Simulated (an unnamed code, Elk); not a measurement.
Files that Elk wrote for AgCl, in atomic units. Computed with DFT, PBE, all-electron APW+lo, Dirac cores, scalar-relativistic bands (Elk 11.2.3 with local patches).

```xyz
4
Lattice="1.8709 -5.5566 0.0000 1.8709 5.5566 0.0000 0.0000 0.0000 3.9240" Properties=species:S:1:pos:R:3 pbc="T T T"
Ag    1.8709    1.1496    2.9430
Ag    1.8709   -1.1496    0.9810
Cl    1.8709   -4.0613    0.9810
Cl    1.8709    4.0613    2.9430
```

The cell is the one relaxed in the Materials Project (mp-570858), not relaxed further here; entries there can be hypothetical.

Settings: a Γ-centred 8×8×7 k mesh, Fermi–Dirac smearing of 0.0272 eV, R·Kmax = 8 on the mean sphere radius, lmax = 10, no spin polarisation; local orbitals for empty d or f shells were added to the species files; the unnamed code's LAPW agrees with Elk's plain run of this crystal within 0.15 eV in the gap (where the two part, Elk's levels and gaps are left out).

LINENGY.OUT

```
Species : 1 (Ag), atom : 1
 APW functions :
  l = 0, energy derivative = 0 :   0.1500000000    
  l = 1, energy derivative = 0 :   0.1500000000    
  l = 2, energy derivative = 0 :   0.1500000000    
  l = 3, energy derivative = 0 :   0.1500000000    
  l = 4, energy derivative = 0 :   0.1500000000    
  l = 5, energy derivative = 0 :   0.1500000000    
  l = 6, energy derivative = 0 :   0.1500000000    
  l = 7, energy derivative = 0 :   0.1500000000    
  l = 8, energy derivative = 0 :   0.1500000000    
  l = 9, energy derivative = 0 :   0.1500000000    
  l = 10, energy derivative = 0 :   0.1500000000    
 local-orbital functions :
  l.o. = 1, l = 0, energy derivative = 0 :   0.1500000000    
  l.o. = 1, l = 0, energy derivative = 1 :   0.1500000000    
  l.o. = 2, l = 1, energy derivative = 0 :   0.1500000000    
  l.o. = 2, l = 1, energy derivative = 1 :   0.1500000000    
  l.o. = 3, l = 2, energy derivative = 0 :   0.1500000000    
  l.o. = 3, l = 2, energy derivative = 1 :   0.1500000000    
  l.o. = 4, l = 0, energy derivative = 0 :   0.1500000000    
  l.o. = 4, l = 0, energy derivative = 0 :   -3.179034449    
  l.o. = 5, l = 1, energy derivative = 0 :   0.1500000000    
  l.o. = 5, l = 1, energy derivative = 0 :   -1.838283609    
  l.o. = 6, l = 2, energy derivative = 0 :   0.1500000000    
  l.o. = 6, l = 2, energy derivative = 0 :   0.6189730613E-01
Species : 1 (Ag), atom : 2
 APW functions :
  l = 0, energy derivative = 0 :   0.1500000000    
  l = 1, energy derivative = 0 :   0.1500000000    
  l = 2, energy derivative = 0 :   0.1500000000    
  l = 3, energy derivative = 0 :   0.1500000000    
  l = 4, energy derivative = 0 :   0.1500000000    
  l = 5, energy derivative = 0 :   0.1500000000    
  l = 6, energy derivative = 0 :   0.1500000000    
  l = 7, energy derivative = 0 :   0.1500000000    
  l = 8, energy derivative = 0 :   0.1500000000    
  l = 9, energy derivative = 0 :   0.1500000000    
  l = 10, energy derivative = 0 :   0.1500000000    
 local-orbital functions :
  l.o. = 1, l = 0, energy derivative = 0 :   0.1500000000    
  l.o. = 1, l = 0, energy derivative = 1 :   0.1500000000    
  l.o. = 2, l = 1, energy derivative = 0 :   0.1500000000    
  l.o. = 2, l = 1, energy derivative = 1 :   0.1500000000    
  l.o. = 3, l = 2, energy derivative = 0 :   0.1500000000    
  l.o. = 3, l = 2, energy derivative = 1 :   0.1500000000    
  l.o. = 4, l = 0, energy derivative = 0 :   0.1500000000    
  l.o. = 4, l = 0, energy derivative = 0 :   -3.179034449    
  l.o. = 5, l = 1, energy derivative = 0 :   0.1500000000    
  l.o. = 5, l = 1, energy derivative = 0 :   -1.838283609    
  l.o. = 6, l = 2, energy derivative = 0 :   0.1500000000    
  l.o. = 6, l = 2, energy derivative = 0 :   0.6189730613E-01
Species : 2 (Cl), atom : 1
 APW functions :
  l = 0, energy derivative = 0 :   0.1500000000    
  l = 1, energy derivative = 0 :   0.1500000000    
  l = 2, energy derivative = 0 :   0.1500000000    
  l = 3, energy derivative = 0 :   0.1500000000    
  l = 4, energy derivative = 0 :   0.1500000000    
  l = 5, energy derivative = 0 :   0.1500000000    
  l = 6, energy derivative = 0 :   0.1500000000    
  l = 7, energy derivative = 0 :   0.1500000000    
  l = 8, energy derivative = 0 :   0.1500000000    
  l = 9, energy derivative = 0 :   0.1500000000    
  l = 10, energy derivative = 0 :   0.1500000000    
 local-orbital functions :
  l.o. = 1, l = 0, energy derivative = 0 :   0.1500000000    
  l.o. = 1, l = 0, energy derivative = 1 :   0.1500000000    
  l.o. = 2, l = 1, energy derivative = 0 :   0.1500000000    
  l.o. = 2, l = 1, energy derivative = 1 :   0.1500000000    
  l.o. = 3, l = 0, energy derivative = 0 :   0.1500000000    
  l.o. = 3, l = 0, energy derivative = 0 :  -0.2865595848    
  l.o. = 4, l = 2, energy derivative = 0 :   0.3000000000    
  l.o. = 4, l = 2, energy derivative = 1 :   0.3000000000    
  l.o. = 5, l = 2, energy derivative = 0 :   0.3000000000    
  l.o. = 5, l = 2, energy derivative = 1 :   0.3000000000    
  l.o. = 5, l = 2, energy derivative = 2 :   0.3000000000    
Species : 2 (Cl), atom : 2
 APW functions :
  l = 0, energy derivative = 0 :   0.1500000000    
  l = 1, energy derivative = 0 :   0.1500000000    
  l = 2, energy derivative = 0 :   0.1500000000    
  l = 3, energy derivative = 0 :   0.1500000000    
  l = 4, energy derivative = 0 :   0.1500000000    
  l = 5, energy derivative = 0 :   0.1500000000    
  l = 6, energy derivative = 0 :   0.1500000000    
  l = 7, energy derivative = 0 :   0.1500000000    
  l = 8, energy derivative = 0 :   0.1500000000    
  l = 9, energy derivative = 0 :   0.1500000000    
  l = 10, energy derivative = 0 :   0.1500000000    
 local-orbital functions :
  l.o. = 1, l = 0, energy derivative = 0 :   0.1500000000    
  l.o. = 1, l = 0, energy derivative = 1 :   0.1500000000    
  l.o. = 2, l = 1, energy derivative = 0 :   0.1500000000    
  l.o. = 2, l = 1, energy derivative = 1 :   0.1500000000    
  l.o. = 3, l = 0, energy derivative = 0 :   0.1500000000    
  l.o. = 3, l = 0, energy derivative = 0 :  -0.2865595848    
  l.o. = 4, l = 2, energy derivative = 0 :   0.3000000000    
  l.o. = 4, l = 2, energy derivative = 1 :   0.3000000000    
  l.o. = 5, l = 2, energy derivative = 0 :   0.3000000000    
  l.o. = 5, l = 2, energy derivative = 1 :   0.3000000000    
  l.o. = 5, l = 2, energy derivative = 2 :   0.3000000000
```

EVALCORE.OUT

```
Species :    1 (Ag), atom :    1
 n =  1, l =  0, k =  1 :   -930.0422612    
 n =  2, l =  0, k =  1 :   -136.6388415    
 n =  2, l =  1, k =  1 :   -126.9534432    
 n =  2, l =  1, k =  2 :   -120.5097790    
 n =  3, l =  0, k =  1 :   -24.79715358    
 n =  3, l =  1, k =  1 :   -20.94475759    
 n =  3, l =  1, k =  2 :   -19.80749938    
 n =  3, l =  2, k =  2 :   -12.98962375    
 n =  3, l =  2, k =  3 :   -12.76059343    
Species :    1 (Ag), atom :    2
 n =  1, l =  0, k =  1 :   -930.0422612    
 n =  2, l =  0, k =  1 :   -136.6388415    
 n =  2, l =  1, k =  1 :   -126.9534432    
 n =  2, l =  1, k =  2 :   -120.5097790    
 n =  3, l =  0, k =  1 :   -24.79715358    
 n =  3, l =  1, k =  1 :   -20.94475759    
 n =  3, l =  1, k =  2 :   -19.80749938    
 n =  3, l =  2, k =  2 :   -12.98962375    
 n =  3, l =  2, k =  3 :   -12.76059343    
Species :    2 (Cl), atom :    1
 n =  1, l =  0, k =  1 :   -100.7178133    
 n =  2, l =  0, k =  1 :   -8.905679658    
 n =  2, l =  1, k =  1 :   -6.702857232    
 n =  2, l =  1, k =  2 :   -6.640503284    
Species :    2 (Cl), atom :    2
 n =  1, l =  0, k =  1 :   -100.7178133    
 n =  2, l =  0, k =  1 :   -8.905679658    
 n =  2, l =  1, k =  1 :   -6.702857232    
 n =  2, l =  1, k =  2 :   -6.640503284
```

EFG.OUT

```
(electric field gradient tensor is in Cartesian coordinates)
Species :    1 (Ag), atom :    1
 EFG tensor :
  0.2372637692      0.1498991292E-15 -0.3740305459E-16
  0.1498991292E-15 -0.5070149756     -0.5632648878E-18
 -0.3740305459E-16 -0.5632648878E-18  0.2697512064    
 trace :  -0.4329869796E-14
 eigenvalues :
 -0.5070149756      0.2372637692      0.2697512064    
Species :    1 (Ag), atom :    2
 EFG tensor :
  0.2372637692      0.1556447764E-15 -0.4969303408E-17
  0.1556447764E-15 -0.5070149756      0.6364983931E-17
 -0.4969303408E-17  0.6364983931E-17  0.2697512064    
 trace :  -0.4107825191E-14
 eigenvalues :
 -0.5070149756      0.2372637692      0.2697512064    
Species :    2 (Cl), atom :    1
 EFG tensor :
 -0.3545324532     -0.4954249661E-16  0.3540975937E-16
 -0.4954249661E-16  0.5553170726      0.3281608332E-16
  0.3540975937E-16  0.3281608332E-16 -0.2007846194    
 trace :   0.1507127756E-13
 eigenvalues :
 -0.3545324532     -0.2007846194      0.5553170726    
Species :    2 (Cl), atom :    2
 EFG tensor :
 -0.3545324532     -0.5276559762E-16  0.2977498216E-16
 -0.5276559762E-16  0.5553170726      0.3002164837E-16
  0.2977498216E-16  0.3002164837E-16 -0.2007846194    
 trace :   0.9992007222E-15
 eigenvalues :
 -0.3545324532     -0.2007846194      0.5553170726
```

Task: Convert the first atom's largest eigenvalue in EFG.OUT to Vzz in SI units.

Result: Elk prints second derivatives of an electron's potential energy, so Vzz = −(-0.5070) × 9.7174×10²¹ V/m² = 4.93×10²¹ V/m².

Task: The reference level, the valence-band top, lies at 0.13098 Ha. How far below it, in eV, is the 3d5/2 level of the first atom?

Result: 350.80 eV.

Wall time with 4 atoms in the input: unnamed code, 1.8 min on one thread (processor not recorded). Some hosts were shared, so times are rough. The unnamed code was a development build.
